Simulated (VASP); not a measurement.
Write the native input for VASP 6.6.1 that does the following.

```
Task                   : single point
Functional             : PBE
Potentials or basis    : VASP PAW PBE potentials, release 64 (Cs_sv, Br)
Cutoff                 : 520 eV
k mesh                 : 6 × 6 × 6
Occupations            : gaussian, width 0.05 eV
Spin                   : no spin polarisation
Dipole correction      : no
Further INCAR settings : ALGO = Fast; EDIFF = 1e-06; NBANDS = 15
```

The structure of CsBr lies in POSCAR:

```
CsBr
1.0
    4.2860000000      0.0000000000      0.0000000000
    0.0000000000      4.2860000000      0.0000000000
    0.0000000000      0.0000000000      4.2860000000
Cs Br
1 1
Direct
    0.0174988334      0.0000000000      0.0000000000
    0.5000000000      0.5000000000      0.5000000000
```

The cell isn't the ideal one: all Cs atoms moved +0.075 Å, as atom 1 along Cartesian [1 0 0].

One way to write it, as run:

INCAR

```
PREC = Accurate
ENCUT = 520
EDIFF = 1E-6
ISMEAR = 0
SIGMA = 0.05
LREAL = F
LASPH = T
NELM = 100
ALGO = Fast
ISIF = 2
LWAVE = F
LCHARG = T
GGA = PE
LELF = T
LVHAR = T
NBANDS = 15
```

KPOINTS

```
regular mesh
0
Gamma
  6 6 6
```

Potentials or basis: VASP PAW PBE potentials, release 64 (Cs_sv, Br).

Launch:

```bash
$ cat potpaw_PBE.64/Cs_sv/POTCAR potpaw_PBE.64/Br/POTCAR > POTCAR
$ mpirun -np 1 vasp_std > vasp.out
```

Results of the run:

```yaml
Pressure: 1.1 GPa
Largest_force: 0.067 eV/Å
Band_gap_on_the_k_mesh: 4.52 eV, direct
```

Caveat: spin-orbit coupling is left out, which moves the levels of the heavy elements.

Wall time 28 s on 1 thread of Intel(R) Xeon(R) Platinum 8259CL CPU @ 2.50GHz (Skylake/Cascade Lake), with other jobs on the host, peak memory 0.2 GiB.
